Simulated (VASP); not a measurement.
# ZnS: 2 changes to a working input (cohesive energy)

ZnS, F-43m (no. 216), 2 atoms in the cell. PBE; PAW potentials Zn, S (PBE set).

This input works:

INCAR.step1:
```
  ALGO = All
  EDIFF = 1E-6
  ENCUT = 360
  GGA = PE
  ISEARCH = 1
  ISMEAR = 0
  ISPIN = 2
  ISYM = 0
  LASPH = True
  LCHARG = False
  LMAXMIX = 4
  LREAL = False
  LWAVE = False
  MAGMOM = 0
  NBANDS = 12
  NELM = 300
  PREC = Accurate
  SIGMA = 0.002
```

INCAR.step2, as INCAR.step1 but for:
```
- MAGMOM = 0
- NBANDS = 12
+ MAGMOM = 2
+ NBANDS = 9
```

INCAR.step3:
```
  ALGO = Normal
  EDIFF = 1E-6
  ENCUT = 360
  GGA = PE
  ISMEAR = 0
  KPAR = 4
  LASPH = True
  LCHARG = False
  LREAL = False
  LWAVE = False
  NELM = 120
  PREC = Accurate
  SIGMA = 0.05
```

KPOINTS.step1:
```
Automatic mesh
0
Gamma
  1 1 1
  0 0 0
```

KPOINTS.step3:
```
Automatic mesh
0
Gamma
  7 7 7
  0 0 0
```

POSCAR.step1:
```
Zn
1.0
   12.0000000000      0.0000000000      0.0000000000
    0.0000000000     12.4000000000      0.0000000000
    0.0000000000      0.0000000000     12.8000000000
Zn
1
Direct
    0.5000000000      0.5000000000      0.5000000000
```

POSCAR.step2:
```
S
1.0
   12.0000000000      0.0000000000      0.0000000000
    0.0000000000     12.4000000000      0.0000000000
    0.0000000000      0.0000000000     12.8000000000
S
1
Direct
    0.5000000000      0.5000000000      0.5000000000
```

POSCAR.step3:
```
ZnS
1.0
    3.8476699959      0.0000000000      0.0000000000
    1.9238349980      3.3321799619      0.0000000000
    1.9238349980      1.1107266540      3.1416093962
Zn S
1 1
Direct
    0.7500000000      0.7500000000      0.7500000000
    0.0000000000      0.0000000000      0.0000000000
```

Commands (each step's output is kept before the next begins):
```
cat potpaw_PBE.64/Zn/POTCAR > POTCAR
cp INCAR.step1 INCAR
cp KPOINTS.step1 KPOINTS
cp POSCAR.step1 POSCAR
mpirun -np 4 vasp_gam > vasp.out
cat potpaw_PBE.64/S/POTCAR > POTCAR
rm WAVECAR CHG
cp INCAR.step2 INCAR
cp POSCAR.step2 POSCAR
mpirun -np 4 vasp_gam > vasp.out
cat potpaw_PBE.64/Zn/POTCAR potpaw_PBE.64/S/POTCAR > POTCAR
rm WAVECAR CHG
cp INCAR.step3 INCAR
cp KPOINTS.step3 KPOINTS
cp POSCAR.step3 POSCAR
mpirun -np 4 vasp_std > vasp.out
```

Change A:

Box of the free atom (Å): 12 becomes 3.5.

```
(POSCAR.step1)
-   12.0000000000      0.0000000000      0.0000000000
-    0.0000000000     12.4000000000      0.0000000000
-    0.0000000000      0.0000000000     12.8000000000
+    3.5000000000      0.0000000000      0.0000000000
+    0.0000000000      3.9000000000      0.0000000000
+    0.0000000000      0.0000000000      4.3000000000
(POSCAR.step2)
-   12.0000000000      0.0000000000      0.0000000000
-    0.0000000000     12.4000000000      0.0000000000
-    0.0000000000      0.0000000000     12.8000000000
+    3.5000000000      0.0000000000      0.0000000000
+    0.0000000000      3.9000000000      0.0000000000
+    0.0000000000      0.0000000000      4.3000000000
```

Change B:

```
(step 1)
- ISPIN = 2
- MAGMOM = 0
(step 2)
- ISPIN = 2
- MAGMOM = 2
```

How does each of the changed runs end?

## Answer

- A: The run ends normally, but its results are wrong: cohesive energy 1.609 in place of 2.884 eV/atom. Box of the atom far too small (3.5 Å).
- B: The run ends normally, but its results are wrong: cohesive energy 3.411 in place of 2.884 eV/atom. Free atom without spin.

The atom overlaps its periodic images, so it isn't free.
Most free atoms have unpaired electrons. Without spin polarisation the atom lies too high, and the solid or molecule seems too strongly bound.

The working inputs serve as the yardstick here. Their own meshes and cutoffs needn't be converged.

Cost: 4 timed runs behind this (inputs of 2 atoms) took 22 s to 42 min of wall time each, on 4 MPI ranks of Intel Xeon Platinum 8259CL (Skylake/Cascade Lake). For example: PBE relaxation, 42 min. The hosts were shared, so the times are rough.
